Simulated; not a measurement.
Contact densities of YMg against volume

```
Y Mg
1.0
     3.80858    0.00000    0.00000
     0.00000    3.80858    0.00000
     0.00000    0.00000    3.80858
Y Mg
1 1
Direct
  0.00000 0.00000 0.00000
  0.50000 0.50000 0.50000
```

Atoms are numbered in the order listed.

Conventional cell: a = 3.809 Å, b = 3.809 Å, c = 3.809 Å, α = 90.00°, β = 90.00°, γ = 90.00°. Around Y (atom 1) lie 8 Mg at 3.30 Å. Mg (atom 2) is surrounded by 8 Y at 3.30 Å.

The cell is the one relaxed in the Materials Project (mp-615), not relaxed further here; entries there can be hypothetical.

Spin polarisation is left out, and whether a magnetic state lies lower isn't shown here.

The calculation used DFT, r2SCAN, all-electron PAW with datasets made for the crystal, scalar-relativistic.

Settings: a Γ-centred 9×9×9 k mesh, Fermi–Dirac smearing of 0.08 eV, cutoff 200 eV (chosen by the program for this cell), no spin polarisation.

The contact density is the mean electron density over the nuclear volume; its changes follow the s electrons' response to bonding and compression. Changes below are taken from the unscaled cell, where it is 443281 e/Å³ at Y1, 7789.2 e/Å³ at Mg2.

The datasets are made afresh for each cell, so very small changes are uncertain.

Q: Does compression raise or lower the contact density at Y1?

A: It raises it, by 1.07 e/Å³ over the whole range.

Q: Tabulate the changes with volume.

A: 
```
V/V(cell)  P (GPa)  Δρ(0) Y1 (e/Å³)  Δρ(0) Mg2 (e/Å³)
   0.9600      2.2             0.58              0.21
   1.0000      0.2             0.00              0.00
   1.0400     -1.4            -0.49             -0.18
```

Time and hardware: 3 timed runs behind this (inputs of 2 atoms) needed 8.3 to 13 s of wall time each, on one thread of Arm Neoverse V2. Launch command: `dft run input.yaml --threads 1 --pin off --max-ram 2048MiB --backend cpu --events-out ev --progress --plain --runs-dir out`. The hosts were shared, so the times are rough. The program was a development build.
